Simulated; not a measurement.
**How much do the gradients of Hf₃N₄ depend on the method?**

Cell: a Materials Project structure (computed, not necessarily an observed phase) whose atoms were relaxed with PBE, the cell held.

```cif
data_Hf3N4
_symmetry_space_group_name_H-M 'Fd-3m:1'
_symmetry_Int_Tables_number 227
_cell_length_a 9.0170
_cell_length_b 9.0170
_cell_length_c 9.0170
_cell_angle_alpha 90.000
_cell_angle_beta 90.000
_cell_angle_gamma 90.000
loop_
_atom_site_label
_atom_site_type_symbol
_atom_site_symmetry_multiplicity
_atom_site_Wyckoff_symbol
_atom_site_fract_x
_atom_site_fract_y
_atom_site_fract_z
Hf1 Hf 16 d 0.3750 0.3750 0.6250
Hf3 Hf 8 a 0.7500 0.7500 0.2500
N N 32 e 0.6326 0.6326 0.8674
```

One atom of each set is listed; the run and its k-mesh use a cell of 14 atoms with edges of 6.38, 6.38, 6.38 Å.

First run. Computed with an electronic-structure code: DFT, PBE, plane waves and PAW, scalar-relativistic, 420 eV cutoff, Γ-centred 6×6×6 k-points, Fermi–Dirac smearing 0.02 eV.

```tsv
site	V_zz (10²¹ V/m²)	η
Hf1	-7.04	0.00
N	-0.11	0.00
```

Second run. The same atoms and settings, except that the functional is r2SCAN and the cutoff is 500 eV.

**Question.** Given the first result, estimate the second.

**Answer.** 

```
site   V_zz     η  change of V_zz
 Hf1  -7.03  0.00           +0.01
   N  -0.12  0.00           -0.01
```

No V_zz moves by more than 0.01. Sites without a gradient aren't listed.

Without spin–orbit coupling the gradients at and beside Hf can be off by some per cent, at some sites by more.
For the first run: At this cell the PBE pressure is 5 GPa, so with PBE the cell would grow if it were relaxed. The entry's cell may itself be off. With a gap of 0.9 eV on this mesh, small gradients can still move by 0.1 × 10²¹ V/m² or more as the k-mesh gets denser.

Cost: of two timed runs behind this (inputs of 14 atoms), the shorter took 23 s of wall time and the longer 31 s, on one thread of Intel Xeon 6975P-C (Granite Rapids). Launch command: `dft run input.yaml --threads 1 --pin off --max-ram 2560MiB --backend cpu --events-out ev --progress --plain --runs-dir out`. The hosts were shared with other jobs. The program was a development build.
